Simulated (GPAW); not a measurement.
## DyN: band structure with r2SCAN

Crystal: DyN.

```
CELL_PARAMETERS angstrom
0.00000 2.45250 2.45250
2.45250 0.00000 2.45250
2.45250 2.45250 0.00000
ATOMIC_POSITIONS crystal
Dy 0.00000 0.00000 0.00000
N 0.50000 0.50000 0.50000
```

```
Program                   : GPAW 26.7.0
Task                      : band structure
Functional                : r2SCAN
Potentials or basis       : GPAW PAW data sets (gpaw-data 1.2.1)
Cutoff                    : 800 eV
Basis                     : pw
k mesh                    : 7 × 7 × 7
Occupations               : fermi-dirac, width 0.05 eV
Spin                      : collinear spin, ferromagnetic start, spin-orbit coupling
Starting moments          : [2.887, 0.0] μB
Maxiter                   : 150
Band path                 : GXWKGLUWLK,UX
Band points               : 100
spin axis theta (degrees) : 90
spin axis phi (degrees)   : 45
Soc after scf             : second variation without the xc potential
```

```
Pressure                : -4.8 GPa
Band gap along the path : none (metal or under the smearing width)
Net moment              : 5.03 μB per cell
Site moments            : Dy +4.94; N +0.01 μB
```

Levels at the corners of the path, in eV from the Fermi level:
| point | band 23 | band 24 | band 25 | band 26 | band 27 | band 28 |
| --- | --- | --- | --- | --- | --- | --- |
| Γ | -0.70 | -0.59 | 0.14 | 0.24 | 0.27 | 1.35 |
| X | -1.08 | -0.48 | -0.38 | -0.20 | 0.02 | 0.15 |
| W | -2.03 | -0.39 | -0.08 | 0.05 | 0.22 | 0.43 |
| K | -2.13 | -0.38 | -0.09 | 0.02 | 0.14 | 0.56 |
| Γ | -0.70 | -0.59 | 0.14 | 0.24 | 0.27 | 1.35 |
| L | -3.21 | -0.47 | -0.08 | 0.02 | 0.17 | 0.46 |
| U | -2.11 | -0.41 | -0.05 | 0.04 | 0.19 | 0.41 |
| W | -2.03 | -0.39 | -0.08 | 0.05 | 0.22 | 0.43 |
| L | -3.21 | -0.47 | -0.08 | 0.02 | 0.17 | 0.46 |
| K | -2.13 | -0.38 | -0.09 | 0.02 | 0.14 | 0.56 |
| U | -2.11 | -0.41 | -0.05 | 0.04 | 0.19 | 0.41 |
| X | -1.08 | -0.48 | -0.38 | -0.20 | 0.02 | 0.15 |

It took 7.7 min on 1 thread of Arm Neoverse V1, with other jobs on the host, peak memory 1.3 GiB.

Caveat: one-centre terms of the f shell are cut off; the magnetic or orbital state may not be the lowest; spin-orbit coupling was added after a scalar SCF, so levels and gaps hold it while energy, forces, pressure and moments don't; this program's spin-orbit splittings come out too wide for heavy elements; the PAW data sets were made with another functional, which shifts forces and pressure a little; without U or exact exchange the f levels are misplaced, which can close gaps and shift moments and volumes. The state reached can hang on the start; a lower one may exist.
